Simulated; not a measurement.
# NiTe2 (Melonite) under changes of volume

One of the cells (22.795 Å³/atom); the others are scaled copies at fixed shape and fractional positions:

```
CELL_PARAMETERS angstrom
3.86100 0.00000 0.00000
-1.93050 3.34372 0.00000
0.00000 0.00000 5.29700
ATOMIC_POSITIONS crystal
Te 0.66667 0.33333 0.75000
Te 0.33333 0.66667 0.25000
Ni 0.00000 0.00000 0.00000
```

- Program: an electronic-structure code
- Functional: PBEsol
- Potentials or basis: built-in PAW
- Cutoff: 420 eV (not typed: the program's choice for these potentials)
- k mesh: 8 × 8 × 5
- Occupations: fermi-dirac, width 0.05 eV
- Spin: collinear spin, ferromagnetic start
- Starting moments: [0.0, 0.0, 1.0] μB

```tsv
volume (Å³/atom)	energy over the lowest point (meV/atom)	pressure (GPa)	largest force (eV/Å)
21.427	3.54	2.3	0.224
21.883	0.00	0.3	0.063
22.339	1.93	-1.5	0.085
22.795	?	?	?
23.251	19.76	-4.6	0.346
23.707	34.63	-5.8	0.461
24.163	52.86	-7.0	0.566
```

Task: What does the run at 22.795 Å³/atom give?

Result: Energy over the lowest point 8.70 meV/atom; pressure -3.1 GPa; largest force 0.221 eV/Å.

Worked out: A Birch-Murnaghan fit of order 3 (a polynomial in V^(-2/3)) to the other rows has its minimum at 21.94 Å³/atom with B0 = V·E''(V) = 91 GPa and B' = 4.8 at fixed shape and positions, which overstates the stiffness. It gives 8.70 meV/atom at 22.795 Å³/atom, against the run's 8.70, and -dE/dV = -3.2 GPa, against -3.1.

Energies are extrapolated to zero smearing.

Caveats: the PAW data sets come from PBE, with cores solved anew for the run's functional, which leaves a small shift of forces and pressure; the starting moments weren't kept.

Cost: 7 timed runs behind this (PBEsol single point; inputs of 3 atoms) took 4.8 to 6.1 s of wall time each (median 5.7 s), on 2 threads of Intel Xeon Platinum 8488C (Sapphire Rapids). Launch command: `dft run input.yaml --threads 2 --pin off --max-ram 5632MiB --backend cpu --events-out ev --progress --plain --runs-dir out`. The hosts were shared with other jobs. The program was a development build.
